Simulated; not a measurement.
# CdI2 (P-3m1): further runs, part 2 of 2

### 3 Band structure, PBEsol, spin-orbit coupling, no magnetisation

input.yaml

```yaml
crystal:
  lattice:
    - [4.244, 0.0, 0.0]
    - [-2.122, 3.6754118137, 0.0]
    - [0.0, 0.0, 6.859]
  atoms:
    - { symbol: I, position: [0.6666666667, 0.3333333333, 0.7508] }
    - { symbol: I, position: [0.3333333333, 0.6666666667, 0.2492] }
    - { symbol: Cd, position: [0.0, 0.0, 0.0] }
kpoints:
  mp_grid: { grid: [5, 5, 3] }
  band_path:
    path:
      - [0.0, 0.0, 0.0]
      - [0.5, 0.0, 0.0]
      - [0.3333333333, 0.3333333333, 0.0]
      - [0.0, 0.0, 0.0]
      - [0.0, 0.0, 0.5]
      - [0.5, 0.0, 0.5]
      - [0.3333333333, 0.3333333333, 0.5]
      - [0.0, 0.0, 0.5]
    npoints: 6
scf:
  occupations: { method: fermi_dirac, width: 0.05 }
hamiltonian:
  xc: pbesol
  pseudopotentials: { kind: all_electron, lapw: { basis_error: 0.002 } }
magnetization:
  noncollinear: true
  spin_orbit: true
output:
  forces: true
  stress: true
  eigenvalues: true
```

Potentials or basis: all-electron LAPW, relativistic spinors.

Command:

```bash
> dft run input.yaml --threads 2 --pin off --max-ram 8192MiB --backend cpu --events-out ev --progress --plain --runs-dir out
```

Log:

```text
Warning: RAYON_NUM_THREADS=2 ignored (pool sized by the plan → 2); use --threads N
LAPW: plane waves up to 7.174 Å⁻¹, error target 2.0e-3 eV per atom; Dirac's equation on spinors; Cd in spheres of 1.523 Å, 20 of its electrons in bands; I in spheres of 1.464 Å, 25 of its electrons in bands (how accurate: hamiltonian.pseudopotentials.lapw.basis_error, Limitations)
Engine: dft, aarch64-unknown-linux-gnu
Pseudopotentials: kind: all_electron
Pseudopotential: I, LAPW, valence charge 25, lapw/all_electron/dirac/gaussian/I, Dirac's equation, gaussian nucleus
Pseudopotential: Cd, LAPW, valence charge 20, lapw/all_electron/dirac/gaussian/Cd, Dirac's equation, gaussian nucleus
Functional definition: PBEsol
  exchange = pbesol_x
  correlation = pbesol_c
non-collinear run that drives no moment, with spin-orbit: no starting moment large enough to seed its density (crystal.atoms[].spin), no starting occupations that ask for one, no magnetisation constraint and no magnetic field, so the semilocal B_xc is pinned to zero
Crystal: 3 atoms, lattice volume = 106.990 Å³
Basis set: ecut = 196.06559867962503 eV, 687 PW (Γ), exchange–correlation at level 2
Bands: 84, of which v1, the nominal top of the filled ones, is band 70 counted from 1 (69 counted from 0)
Symmetry: 12 space group operations + 12 with time reversal
Magnetic group: BNS 164.86 (UNI 1316), of the structure as read, at distance tolerance 4.7e-5 Å
k-points: 12 of 75
Non-local potential: I, projectors of the file, none
Non-local potential: Cd, projectors of the file, none
Initial density: superposition of atomic densities (chi_scale 0.1, normalization cell, long waves kept (reshape's long-wave potential 0.26 eV rms))
Initial wavefunctions: plane waves of lowest kinetic energy (no species holds an atomic orbital)
Functional: x = pbesol(κ = 0.804, μ = 0.12345679012345678), c = pbesol(β = 0.046)
iter 1 solved again at ethr=1.05e-3 eV; its pass at ethr=1.00e-1 eV (dr2=7.36e-1 eV) is discarded
SCF iter   1: F=—  HF=-539470.782016 eV  |F-HF|=—  |Δ(HF+E_count)|=         —  Δρ=1.56e-2  dr2=7.36e-1  dr2_m=0.00e0 (ungated)  ethr=1.05e-3  |M|=0.00e0 ∫|m|=0.00e0 μB  β_m=0.30  ⟨swp⟩=2.0  Hψ=6377  notcnv=0
preconditioner: auto → Resta (q_TF=auto, 2.542 Å⁻¹)  ε∞=3.5  [insulator: Δε(μ)=2.383 eV  Ē_g=11.569 eV  σ=0.050 eV  W_gap=1.00  n_scr=34 (ndim 8)  ℏωp=18.3 eV  f_vac=0.189  D(μ)=0.00/eV (n_scr^D=0)  ε∞_Penn≈3.5]
spin=Noncollinear: Resta preconditioning applied to the charge; magnetization (m_x, m_y, m_z) channels mix plain (no charge-response kernel on spin).
SCF iter   2: F=—  HF=-539470.562989 eV  |F-HF|=—  |Δ(HF+E_count)|=   2.19e-1  Δρ=1.04e-2  dr2=2.72e-1  dr2_m=0.00e0 (ungated)  ethr=1.05e-3  |M|=0.00e0 ∫|m|=0.00e0 μB  β_m=0.45  ⟨swp⟩=2.1  Hψ=3085  notcnv=0
SCF iter   3: F=—  HF=-539470.475492 eV  |F-HF|=—  |Δ(HF+E_count)|=   8.75e-2  Δρ=4.42e-3  dr2=3.86e-2  dr2_m=0.00e0 (ungated)  ethr=3.88e-4  |M|=0.00e0 ∫|m|=0.00e0 μB  β_m=0.54  ⟨swp⟩=2.0  Hψ=3084  notcnv=0
iter 4 solved again at ethr=5.14e-6 eV; its pass at ethr=5.51e-5 eV (dr2=3.60e-3 eV) is discarded
SCF iter   4: F=—  HF=-539470.468965 eV  |F-HF|=—  |Δ(HF+E_count)|=         —  Δρ=1.42e-3  dr2=3.60e-3  dr2_m=0.00e0 (ungated)  ethr=5.14e-6  |M|=0.00e0 ∫|m|=0.00e0 μB  β_m=0.66  ⟨swp⟩=2.0  Hψ=4969  notcnv=0
the basis was enlarged: its passes take 1.9 MiB over the memory plan, 2 of 2 planned eigensolver slots
SCF iter   5: F=—  HF=-539470.469507 eV  |F-HF|=—  |Δ(HF+E_count)|=   5.42e-4  Δρ=2.56e-4  dr2=1.22e-4  dr2_m=0.00e0 (ungated)  ethr=5.14e-6  |M|=0.00e0 ∫|m|=0.00e0 μB  β_m=0.69  ⟨swp⟩=2.0  Hψ=2916  notcnv=0
SCF iter   6: F=—  HF=-539470.469540 eV  |F-HF|=—  |Δ(HF+E_count)|=   3.27e-5  Δρ=1.04e-4  dr2=2.58e-5  dr2_m=0.00e0 (ungated)  ethr=1.74e-7  |M|=0.00e0 ∫|m|=0.00e0 μB  β_m=0.71  ⟨swp⟩=2.0  Hψ=2916  notcnv=0
SCF iter   7: F=—  HF=-539470.469537 eV  |F-HF|=—  |Δ(HF+E_count)|=   3.12e-6  Δρ=3.02e-5  dr2=1.11e-6  dr2_m=0.00e0 (ungated)  ethr=3.68e-8  |M|=0.00e0 ∫|m|=0.00e0 μB  β_m=0.85  ⟨swp⟩=2.0  Hψ=2916  notcnv=0
SCF iter   8: F=-539470.469537 eV  HF=-539470.469537 eV  |F-HF|=3.93e-8  |Δ(HF+E_count)|=   4.99e-7  Δρ=5.36e-6  dr2=6.61e-8  dr2_m=0.00e0 (ungated)  ethr=1.59e-9  |M|=0.00e0 ∫|m|=0.00e0 μB  ⟨swp⟩=3.0  Hψ=2993  notcnv=0
SCF 1 converged in 8 iterations: F = -539470.469537 eV  dr2 = 6.61e-8
NSCF: frozen V_eff on 43 k-points
SCF converged after 8 iterations
Magnetization: |M| = 0.0000 μB,  M = (+0.0000, +0.0000, +0.0000) μB
Absolute magnetization: 0.0000 μB (∫|m|)
  site 0: m = (+0.0000, +0.0000, +0.0000) μB, |m| = 0.0000 μB  (R = 1.46 Å)
  site 1: m = (+0.0000, +0.0000, +0.0000) μB, |m| = 0.0000 μB  (R = 1.46 Å)
  site 2: m = (+0.0000, +0.0000, +0.0000) μB, |m| = 0.0000 μB  (R = 1.52 Å)
Free energy (F): -539470.469537 eV
Harris-Foulkes:  -539470.469537 eV  (|F-HF|=3.93e-8)
Internal energy: -539470.469537 eV  (E = F + TS)
E sigma→0 (E₀):  -539470.469537 eV
Fermi energy:    8.878258 eV
--- Per-component energies (eV) ---
  E_band       = -3210.530997
  E_kinetic    = 570002.251539
  E_xc         = -13864.050156
  E_electrostatic = -1095608.670921  (all electrons and nuclei)
  E_smearing   = -0.000000  (= −TS)
  E_closure    = 0.000000  (closes the sum)
  E_atoms      = -539464.031979  (free atoms, spherical and without spin; not in F)
  Σ components = -539470.469537   (vs F -539470.469537, Δ=0.00e0)
  Basis errors (estimates in eV, not in F): energy 8.4e-4 per atom: plane waves 7.9e-4 (4.5e-4 summed), levels above the bands 1.9e-65, relativity 7.7e-8, radial functions 4.9e-5, core shells 3.3e-8; eigenvalues (radial functions only) 7.2e-6; not estimated: angular momenta, meshes, grids; target (lapw.basis_error) 2.0e-3; muffin-tin radii Cd 1.523 Å, I 1.464 Å
--- Forces (eV/Å), atoms counted from 1 ---
  atom   1  I      0.00000000     0.00000000     0.08345524
  atom   2  I     -0.00000000    -0.00000000    -0.08345524
  atom   3  Cd     0.00000000    -0.00000000     0.00000000
  max |Σ_I F_I| component: 3.45e-26 eV/Å
--- Stress (GPa, compression-positive) ---
       -0.291455       0.000000       0.000000
        0.000000      -0.291455      -0.000000
        0.000000      -0.000000      -0.179318
  P = ⅓ Tr σ = -0.2541 GPa (-2.541 kbar)
--- Band table (eV; the first three rows and the last of 12) ---
  k-point 0: bands = ["-166.1108", "-166.1108", "-166.1108", "-166.1108", "-120.8624", "-120.8624", "-120.8624", "-120.8624", "-109.8948", "-109.8948", "-109.8948", "-109.8948", "-109.8847", "-109.8847", "-109.8847", "-109.8847", "-93.7266", "-93.7266", "-58.8958", "-58.8958", "-53.0520", "-53.0520", "-53.0494", "-53.0494", "-37.1728", "-37.1728", "-37.1727", "-37.1727", "-37.1613", "-37.1613", "-37.1609", "-37.1609", "-35.4601", "-35.4601", "-35.4601", "-35.4601", "-35.4506", "-35.4506", "-35.4501", "-35.4501", "-35.4449", "-35.4449", "-35.4445", "-35.4445", "-4.5854", "-4.5854", "-3.8683", "-3.8683", "-0.3032", "-0.3032", "-0.2649", "-0.2649", "0.3109", "0.3109", "0.4300", "0.4300", "0.4659", "0.4659", "3.7299", "3.7299", "6.5008", "6.5008", "7.0287", "7.0287", "7.6133", "7.6133", "7.7407", "7.7407", "7.7504", "7.7504", "9.9591", "9.9591", "11.8801", "11.8801", "13.6977", "13.6977", "13.9629", "13.9629", "15.8791", "15.8791", "16.5190", "16.5190", "16.7196", "16.7196"]
  k-point 1: bands = ["-166.1108", "-166.1108", "-166.1108", "-166.1108", "-120.8624", "-120.8624", "-120.8624", "-120.8624", "-109.8948", "-109.8948", "-109.8948", "-109.8948", "-109.8847", "-109.8847", "-109.8847", "-109.8847", "-93.7266", "-93.7266", "-58.8958", "-58.8958", "-53.0520", "-53.0520", "-53.0494", "-53.0494", "-37.1728", "-37.1728", "-37.1727", "-37.1727", "-37.1612", "-37.1612", "-37.1610", "-37.1610", "-35.4601", "-35.4601", "-35.4601", "-35.4601", "-35.4505", "-35.4505", "-35.4502", "-35.4502", "-35.4448", "-35.4448", "-35.4446", "-35.4446", "-4.4711", "-4.4711", "-4.0210", "-4.0210", "-0.3030", "-0.3030", "-0.2627", "-0.2627", "0.3153", "0.3153", "0.4299", "0.4299", "0.4696", "0.4696", "4.2134", "4.2134", "6.0124", "6.0124", "7.0181", "7.0181", "7.1721", "7.1721", "7.5057", "7.5057", "7.8781", "7.8781", "10.8655", "10.8655", "11.9255", "11.9255", "13.5489", "13.5489", "13.7957", "13.7957", "15.4877", "15.4877", "15.9128", "15.9128", "16.1852", "16.1852"]
  k-point 2: bands = ["-166.1108", "-166.1108", "-166.1108", "-166.1108", "-120.8624", "-120.8624", "-120.8624", "-120.8624", "-109.8948", "-109.8948", "-109.8948", "-109.8948", "-109.8847", "-109.8847", "-109.8847", "-109.8847", "-93.7266", "-93.7266", "-58.8958", "-58.8958", "-53.0521", "-53.0521", "-53.0495", "-53.0495", "-37.1727", "-37.1727", "-37.1726", "-37.1726", "-37.1612", "-37.1612", "-37.1609", "-37.1609", "-35.4599", "-35.4599", "-35.4599", "-35.4599", "-35.4505", "-35.4505", "-35.4501", "-35.4501", "-35.4448", "-35.4448", "-35.4445", "-35.4445", "-4.3965", "-4.3965", "-3.8431", "-3.8431", "-0.2805", "-0.2805", "-0.2155", "-0.2155", "0.3540", "0.3540", "0.4540", "0.4540", "0.4823", "0.4823", "3.8838", "3.8838", "5.6463", "5.6463", "6.1716", "6.1716", "6.8638", "6.8638", "7.2874", "7.2874", "7.7907", "7.7907", "10.8999", "10.8999", "12.5405", "12.5405", "13.5067", "13.5067", "14.2033", "14.2033", "14.9262", "14.9262", "15.4859", "15.4859", "16.5861", "16.5861"]
  k-point 11: bands = ["-166.1108", "-166.1108", "-166.1108", "-166.1108", "-120.8624", "-120.8624", "-120.8624", "-120.8624", "-109.8948", "-109.8948", "-109.8948", "-109.8948", "-109.8847", "-109.8847", "-109.8847", "-109.8847", "-93.7266", "-93.7266", "-58.8958", "-58.8958", "-53.0522", "-53.0522", "-53.0495", "-53.0495", "-37.1725", "-37.1725", "-37.1725", "-37.1725", "-37.1611", "-37.1611", "-37.1610", "-37.1610", "-35.4597", "-35.4597", "-35.4596", "-35.4596", "-35.4504", "-35.4504", "-35.4503", "-35.4503", "-35.4446", "-35.4446", "-35.4445", "-35.4445", "-3.8843", "-3.8843", "-3.8334", "-3.8334", "-0.2249", "-0.2249", "-0.1272", "-0.1272", "0.4191", "0.4191", "0.5078", "0.5078", "0.5724", "0.5724", "3.6654", "3.6654", "4.5500", "4.5500", "5.2829", "5.2829", "5.7708", "5.7708", "6.8915", "6.8915", "7.3421", "7.3421", "10.5690", "10.5690", "13.0884", "13.0884", "13.5684", "13.5684", "14.3980", "14.3980", "14.6014", "14.6014", "16.1285", "16.1285", "17.0433", "17.0433"]
```

Run time: 70 s. Hardware: 2 threads of Arm Neoverse V2, shared host; peak memory 0.57 GiB.

Results:

* Free energy: -539470.4695 eV
* Pressure: -0.3 GPa
* Largest force: 0.083 eV/Å
* Band gap on the k mesh: 2.03 eV, indirect (least direct gap 2.21 eV)
* Band gap along the path: 1.99 eV, indirect (least direct gap 2.21 eV)

Forces on the atoms (eV/Å):
```
I    0.000  0.000  0.083
I    0.000  0.000 -0.083
Cd   0.000  0.000  0.000
```

Levels at the corners of the path, in eV from the valence-band top:
| point | band 66 | band 67 | band 68 | band 69 | band 70 | band 71 | band 72 | band 73 | band 74 | band 75 |
| --- | --- | --- | --- | --- | --- | --- | --- | --- | --- | --- |
| Γ | -0.29 | -0.17 | -0.17 | -0.16 | -0.16 | 2.05 | 2.05 | 3.97 | 3.97 | 5.79 |
| M | -1.76 | -1.23 | -1.23 | -0.35 | -0.35 | 2.29 | 2.29 | 4.54 | 4.54 | 5.49 |
| K | -2.27 | -1.43 | -1.43 | -1.34 | -1.34 | 2.30 | 2.30 | 6.56 | 6.56 | 6.60 |
| Γ | -0.29 | -0.17 | -0.17 | -0.16 | -0.16 | 2.05 | 2.05 | 3.97 | 3.97 | 5.79 |
| A | -0.74 | -0.42 | -0.42 | 0.00 | 0.00 | 3.23 | 3.23 | 4.01 | 4.01 | 5.60 |
| L | -1.32 | -1.18 | -1.18 | -0.50 | -0.50 | 1.99 | 1.99 | 4.47 | 4.47 | 5.39 |
| H | -2.64 | -0.70 | -0.70 | -0.48 | -0.48 | 3.09 | 3.09 | 5.06 | 5.06 | 5.13 |
| A | -0.74 | -0.42 | -0.42 | 0.00 | 0.00 | 3.23 | 3.23 | 4.01 | 4.01 | 5.60 |

Caveat: this functional lacks dispersion, which binds the layers, so the pressure and a relaxed spacing across them are unreliable.
